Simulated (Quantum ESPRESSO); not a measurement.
Write the native input for Quantum ESPRESSO 7.5 that does the following.

- Task: single point
- Functional: PBE0
- Potentials or basis: SG15 PBE 1.2
- Cutoff: 1197 eV
- Density cutoff: 4789 eV
- k mesh: 3 × 3 × 2
- Occupations: fermi-dirac, width 0.05 eV
- Spin: no spin polarisation
- q mesh for exact exchange: 3 × 3 × 2
- Cutoff for exact exchange: 2394.6 eV
- Mixing beta: 0.5
- Most SCF iterations: 120
- SCF threshold: 1e-07 Ry

Crystal: CuO (Tenorite).

```
Cu O
1.0
     2.34185   -1.71130    0.00000
     2.34185    1.71130    0.00000
    -0.85003    0.00000    5.05787
Cu O
2 2
Direct
  0.50000 0.00000 0.50000
  0.00000 0.50000 0.00000
  0.41840 0.58160 0.75000
  0.58160 0.41840 0.25000
```

The input as run:

pw.in

```
&CONTROL
  calculation = 'scf'
  prefix = 'pwscf'
  outdir = './tmp'
  pseudo_dir = './pseudo'
  tprnfor = .true.
  disk_io = 'low'
/
&SYSTEM
  ibrav = 0
  celldm(1) = 8
  nat = 4
  ntyp = 2
  ecutwfc = 88
  nbnd = 32
  input_dft = 'pbe0'
  occupations = 'smearing'
  smearing = 'fd'
  degauss = 0.00367493
  nqx1 = 3
  nqx2 = 3
  nqx3 = 2
  ecutfock = 176
/
&ELECTRONS
  conv_thr = 1d-07
  electron_maxstep = 120
  mixing_beta = 0.5
  adaptive_thr = .true.
/
ATOMIC_SPECIES
Cu    63.5460 Cu_ONCV_PBE-1.2.upf
O     15.9990 O_ONCV_PBE-1.2.upf
CELL_PARAMETERS alat
  0.5531818906194  -0.4042360396340   0.0000000000000
  0.5531818906194   0.4042360396340   0.0000000000000
 -0.2007898793840   0.0000000000000   1.1947484912637
ATOMIC_POSITIONS crystal
Cu     0.5000000000    0.0000000000    0.5000000000
Cu     0.0000000000    0.5000000000    0.0000000000
O      0.4184000000    0.5816000000    0.7500000000
O      0.5816000000    0.4184000000    0.2500000000
K_POINTS automatic
3 3 2 0 0 0
```

pp_density.in

```
&INPUTPP
  prefix = 'pwscf'
  outdir = './tmp'
  filplot = 'density.dat'
  plot_num = 0
/
&PLOT
  nfile = 1
  filepp(1) = 'density.dat'
  iflag = 3
  output_format = 6
  fileout = 'density.cube'
/
```

pp_potential.in

```
&INPUTPP
  prefix = 'pwscf'
  outdir = './tmp'
  filplot = 'potential.dat'
  plot_num = 11
/
&PLOT
  nfile = 1
  filepp(1) = 'potential.dat'
  iflag = 3
  output_format = 6
  fileout = 'potential.cube'
/
```

pp_elf.in

```
&INPUTPP
  prefix = 'pwscf'
  outdir = './tmp'
  filplot = 'elf.dat'
  plot_num = 8
/
&PLOT
  nfile = 1
  filepp(1) = 'elf.dat'
  iflag = 3
  output_format = 6
  fileout = 'elf.cube'
/
```

Potentials or basis: SG15 PBE 1.2.

Launch:

```bash
$ OMP_NUM_THREADS=1 mpirun -n 2 pw.x -in pw.in > pw.out
$ OMP_NUM_THREADS=1 mpirun -n 1 pp.x -in pp_density.in > pp_density.out
$ OMP_NUM_THREADS=1 mpirun -n 1 pp.x -in pp_potential.in > pp_potential.out
$ OMP_NUM_THREADS=1 mpirun -n 1 pp.x -in pp_elf.in > pp_elf.out
```

Results of the run:

| Item | Value |
| --- | --- |
| Band gap on the k mesh | none (metal or under the smearing width) |

Caveat: the k mesh is coarse (spacing up to 0.76 Å⁻¹), so the values aren't converged, least of all with exact exchange; the mesh is coarse for exact exchange, which widens gaps; the run has no spin polarisation.

It took 7.7 min on 2 MPI ranks on Arm Neoverse V2 (shared host), peak memory 0.4 GiB a rank.
